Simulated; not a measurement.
YbSe:

```xyz
2
Lattice="0.0000 2.9335 2.9335 2.9335 0.0000 2.9335 2.9335 2.9335 0.0000" Properties=species:S:1:pos:R:3 pbc="T T T"
Yb    0.0000    0.0000    0.0000
Se    2.9335    2.9335    2.9335
```

Base run:

* Program: an electronic-structure code
* Functional: PBEsol
* Potentials or basis: all-electron LAPW, inner shells corrected to Dirac's equation
* Cutoff: 248 eV
* Density cutoff: 991 eV
* Basis error allowed: 0.001 eV/atom
* k mesh: 8 × 8 × 8
* Occupations: fermi-dirac, width 0.05 eV
* Spin: collinear spin, ferromagnetic start
* Starting moments: [1.0, 0.0] μB

Its results: pressure -3.5 GPa; net moment 0.00 μB per cell.

Q: After a change of settings the same cell gave: pressure 4.6 GPa; net moment 0.00 μB per cell. Which change was it?
A. potentials or basis from all-electron LAPW, inner shells corrected to Dirac's equation to all-electron PAW datasets made for the crystal
B. potentials or basis from all-electron LAPW, inner shells corrected to Dirac's equation to all-electron LAPW, scalar-relativistic
C. potentials or basis from all-electron LAPW, inner shells corrected to Dirac's equation to all-electron LAPW, non-relativistic
D. functional from PBEsol to r2SCAN; potentials or basis from all-electron LAPW, inner shells corrected to Dirac's equation to all-electron LAPW, scalar-relativistic

A: C.

Caveats: an open f shell can end in a state above the lowest; relativity is left out, which matters for the heavier elements (some runs).

Not every run made on this cell is shown here.

Run times: 10 timed runs behind this (inputs of 2 atoms) took 26 s to 3 min of wall time each (median 46 s), on 2 threads of various AMD EPYC, Arm Neoverse and Intel Xeon processors. Among them: PBEsol band structure (4 runs), 26 to 39 s each; r2SCAN band structure, 53 s. Each time covers all that its run computed. The hosts were shared with other jobs. The program was a development build.
